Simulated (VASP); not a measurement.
# InAs: relaxation of the cell

InAs, P1 (no. 1), 2 atoms in the cell. PBE, relaxation of the cell; PAW potentials In_d, As (PBE set).

The cell is changed on purpose: volume scaled by 1.06, cell strained at random, atoms moved.

## Input

INCAR.step1:
```
SYSTEM = InAs
PREC     = Accurate       ! precision mode
ENCUT    = 500            ! plane-wave cutoff, eV
EDIFF    = 1E-7           ! SCF threshold, eV
ISMEAR   = 0              ! smearing method
SIGMA    = 0.05           ! smearing width, eV
LREAL    = .False.        ! projectors in reciprocal space
LASPH    = .True.         ! aspherical terms in the spheres
NELM     = 100            ! most SCF steps
ALGO     = Normal         ! electronic algorithm
LWAVE    = .False.        ! write WAVECAR
LCHARG   = .False.        ! write CHGCAR
IBRION   = 2              ! ionic algorithm
NSW      = 60             ! ionic steps
ISIF     = 3              ! what is computed and relaxed
EDIFFG   = -0.002         ! ionic threshold
POTIM    = 0.5            ! step
KPAR     = 4             
```

INCAR.step4, as INCAR.step1 but for:
```
- IBRION = 2
- NSW = 60
- ISIF = 3
- EDIFFG = -0.002
- POTIM = 0.5
+ NSW = 0
+ ISIF = 2
```

KPOINTS:
```
k-points
0
Gamma
  6 6 6
```

POSCAR.step1:
```
InAs
1.0
   -0.0121110000      2.9836950000      2.9646570000
    2.9422670000      0.0096100000      2.9429360000
    2.9374260000      2.9571330000      0.0144510000
In As
1 1
Direct
    0.4944370000      0.5048660000      0.5050590000
    0.0055630000     -0.0048660000     -0.0050590000
```

POSCAR.step4:
```
InAs
1.0
   -0.0372149968      2.9026178370      2.9109932321
    2.8740160579     -0.0007365716      2.8745280406
    2.8475928962      2.8395830223      0.0260133714
In As
1 1
Direct
    0.4999613514      0.5000430191      0.5000456781
    0.0000386486      0.9999569809      0.9999543219
```

Commands (each step's output is kept before the next begins):
```
cat potpaw_PBE.64/In_d/POTCAR potpaw_PBE.64/As/POTCAR > POTCAR
cp INCAR.step1 INCAR
cp POSCAR.step1 POSCAR
mpirun -np 4 vasp_std > vasp.out
cp CONTCAR POSCAR
mpirun -np 4 vasp_std > vasp.out
cp CONTCAR POSCAR
mpirun -np 4 vasp_std > vasp.out
cp CONTCAR POSCAR
cp INCAR.step4 INCAR
cp POSCAR.step4 POSCAR
mpirun -np 4 vasp_std > vasp.out
```

## Result

- Volume (Å³/atom): 23.804
- Cell lengths a, b, c (Å): 4.1110, 4.0648, 4.0215
- Cell angles (degrees): 59.66, 60.22, 60.38
- Pressure in a fresh run at the final cell (GPa): -0.01
- Pressure printed at the end of the relaxation (GPa): -0.01
- Volume after each relaxation (Å³/atom): 23.804, 23.804, 23.804
- Ionic steps of each relaxation: 24 × 1 × 1
- Ionic steps, all stages: 27
- Electronic steps, all stages: 192

Limits: this is another structure than the stable one of the compound; the start was distorted on purpose (volume up by 6 %, random strain, atoms moved at random), so the space group given is the start's and not the crystal's.

VASP 6.6.1 took 126 s on 4 cores (Intel Xeon 6975P-C (Granite Rapids)), a shared host.
